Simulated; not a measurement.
Crystal: LaP.

```
La P
1.0
     0.00000    3.01250    3.01250
     3.01250    0.00000    3.01250
     3.01250    3.01250    0.00000
La P
1 1
Direct
  0.00000 0.00000 0.00000
  0.50000 0.50000 0.50000
```

Base run:

- Program: an electronic-structure code
- Functional: LDA
- Potentials or basis: built-in PAW
- Cutoff: 420 eV (not typed: the program's choice for these potentials)
- k mesh: 6 × 6 × 6
- Occupations: fermi-dirac, width 0.05 eV
- Spin: spin-orbit coupling, no magnetisation

Its results: band gap on the k mesh none (metal or under the smearing width); pressure -3.2 GPa.

Question: The run is repeated on the same cell with these changes: functional from LDA to PBE. What comes out?

Answer: Band gap on the k mesh none (metal or under the smearing width); pressure 1.0 GPa.

PBE binds less tightly than LDA, so the same cell stands under more pressure.

Caveats: the PAW data sets come from PBE, with cores solved anew for the run's functional, which leaves a small shift of forces and pressure (some runs).

Wall time of the runs with 2 atoms in the input: PBE band structure with spin-orbit coupling, 3.8 s; LDA band structure with spin-orbit coupling, 3.9 s. They ran on 2 threads of AMD EPYC 9R45 (Zen 5). Each time covers all that its run computed. The hosts were shared, so the times are rough. The program was a development build.
